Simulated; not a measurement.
# RbCNO (Ima2): the band gap by level of theory

All numbers come from an electronic-structure code. No magnetic order and no zero-point or thermal motion.

RbCNO (Ima2) from a database of computed structures, relaxed with r2SCAN. The symmetry is Ima2 (No. 46, orthorhombic); a = 7.386 Å, b = 6.242 Å, c = 6.305 Å in the conventional setting, 18.17 Å³ an atom. Rb has 4 O at 3.05–3.07 Å and 4 N at 3.05–3.07 Å; C has 1 N at 1.19 Å and 1 O at 1.22 Å; N has 1 C at 1.19 Å and 4 Rb at 3.05–3.07 Å; O has 1 C at 1.22 Å and 4 Rb at 3.05–3.07 Å.

```xyz
8
Lattice="-3.6929 3.1211 3.1524 3.6929 -3.1211 3.1524 3.6929 3.1211 -3.1524" Properties=species:S:1:pos:R:3 pbc="T T T"
Rb    0.0000    0.0000    1.5663
Rb    3.6929    0.0000    1.5663
C    -1.8465    3.1138    1.5851
C     1.8465    3.1283    1.5851
N    -1.8465    2.2867    2.4370
N     5.5394    0.8343   -0.7155
O     1.8465    0.8477    3.8689
O     1.8465    2.2734    0.7165
```

Relaxed lattice by functional, symmetry kept:

| functional | k mesh | a (Å) | b (Å) | c (Å) | volume (Å³/atom) |
| --- | --- | --- | --- | --- | --- |
| PBE | 6×6×6 | 7.612 | 6.361 | 6.433 | 19.47 |
| r2SCAN | 6×6×6 | 7.386 | 6.242 | 6.305 | 18.17 |

Gaps on the r2SCAN cell, each the least over its mesh and the special points:

| level | k mesh | gap (eV) | kind | edges | least direct gap (eV) | rough cost |
| --- | --- | --- | --- | --- | --- | --- |
| PBE | 6×6×6 | 4.75 | indirect | X → Γ | 4.84 | 15 core-seconds |
| PBE+SOC | 6×6×6 | 4.75 | indirect | X → Γ | 4.84 | 50 core-seconds |
| r2SCAN | 6×6×6 | 5.22 | indirect | X → Γ | 5.30 | 19 core-seconds |
| HSE06 | 4×4×4 | 6.16 | indirect | X → Γ | 6.24 | 3 core-minutes |
| PBE0 | 4×4×4 | 6.92 | indirect | X → Γ | 7.01 | 3 core-minutes |

PBE: smearing of 0.02 eV; the others have fixed occupations.
Wave cutoffs: 420 eV, 500 eV (r2SCAN).
Costs come from shared machines and give only the order; PBE's includes the band path. The runs had 4 threads of AMD EPYC 9R45 96-Core Processor (Zen 5) (shared host).

HSE06 gives an indirect gap of 6.16 eV, from X to Γ; the least direct gap is 6.24 eV at Γ. Spin-orbit coupling changes the PBE gap by 0.000 eV, to 4.75 eV.

r2SCAN covers 33 % of the step from PBE to HSE06, while HSE06 needs about 10 times r2SCAN's rough cost (on a coarser mesh). For gaps to 0.1 eV, spin-orbit coupling (up to 0.000 eV on PBE's least or direct gap) can be left out. Among these functionals the gap stays indirect.

Only the levels marked +SOC include spin-orbit coupling.
